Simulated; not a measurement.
# LuAs: a single-point run

The task is a single-point run on LuAs. The structure is shown as the input types it.

Program: an electronic-structure code. Level of theory: DFT, r2SCAN, PAW with the program's default frozen-core files, scalar-relativistic (as first typed). These are calculated values, not measurements.

## 1. The starting structure

Symmetry: Fm-3m, No. 225, cubic system. The conventional cell has a = 5.676 Å, b = 5.676 Å, c = 5.676 Å, α = 90.00°, β = 90.00°, γ = 90.00°. Lu (site symmetry m-3m) is surrounded by 6 As at 2.84 Å. As (site symmetry m-3m) has 6 Lu at 2.84 Å as nearest neighbours.

As a file:

```xyz
2
Lattice="0.0000 2.8382 2.8382 2.8382 0.0000 2.8382 2.8382 2.8382 0.0000" Properties=species:S:1:pos:R:3 pbc="T T T"
Lu    2.8382    2.8382    2.8382
As    0.0000    0.0000    0.0000
```

## 2. The calculation

Contents of input.yaml:

```yaml
crystal:
  lattice:
    - [0.0, 2.838190747, 2.838190747]
    - [2.838190747, 0.0, 2.838190747]
    - [2.838190747, 2.838190747, 0.0]
  atoms:
    - { symbol: Lu, position: [0.5, 0.5, 0.5] }
    - { symbol: As, position: [0.0, 0.0, 0.0] }
kpoints:
  mp_grid: { grid: [10, 10, 10] }
  band_path:
    path:
      - [0.0, 0.0, 0.0]
      - [0.5, 0.0, 0.5]
      - [0.625, 0.25, 0.625]
      - [0.375, 0.375, 0.75]
      - [0.0, 0.0, 0.0]
      - [0.5, 0.5, 0.5]
      - [0.5, 0.25, 0.75]
      - [0.5, 0.0, 0.5]
    npoints: 14
scf:
  occupations: { method: fermi_dirac, width: 0.08 }
  max_iter: 60
hamiltonian:
  xc: r2scan
  pseudopotentials: { kind: paw }
output:
  forces: true
  stress: true
  eigenvalues: true
  efg: { contact_densities: true }
  populations: true
magnetization:
  spin_polarized: true
  initial_magnetization: 15
```

Command:

```sh
$ dft run input.yaml --threads 1 --pin off --max-ram 2048MiB --backend cpu --events-out ev --progress --plain --runs-dir out
```

**Question.** How will this run end, and is anything wrong with its input?

This run ends as converged, with warnings (given moment on shells, gradients without spin orbit, seeded moment not kept). Its log warns: «where an SCF of this run starts from atoms to list the orders of its open shells, Lu (site 0, from 0) starts with 0.04 μB on its 4f shell and 1.04 μB on its 5d shell ...»

The suspect setting: magnetization.spin_polarized is true; magnetization.initial_magnetization is 15. The moment was given up during the SCF, as the warning says. The run ends with a total moment of 0.00 μB.

The test: delete magnetization.spin_polarized and magnetization.initial_magnetization (the default then holds).

Timing: of two timed runs behind this (inputs of 2 atoms), the shorter took 28 s of wall time and the longer 44 s, on one thread of Arm Neoverse V2. The hosts were shared with other jobs. The program was a development build.
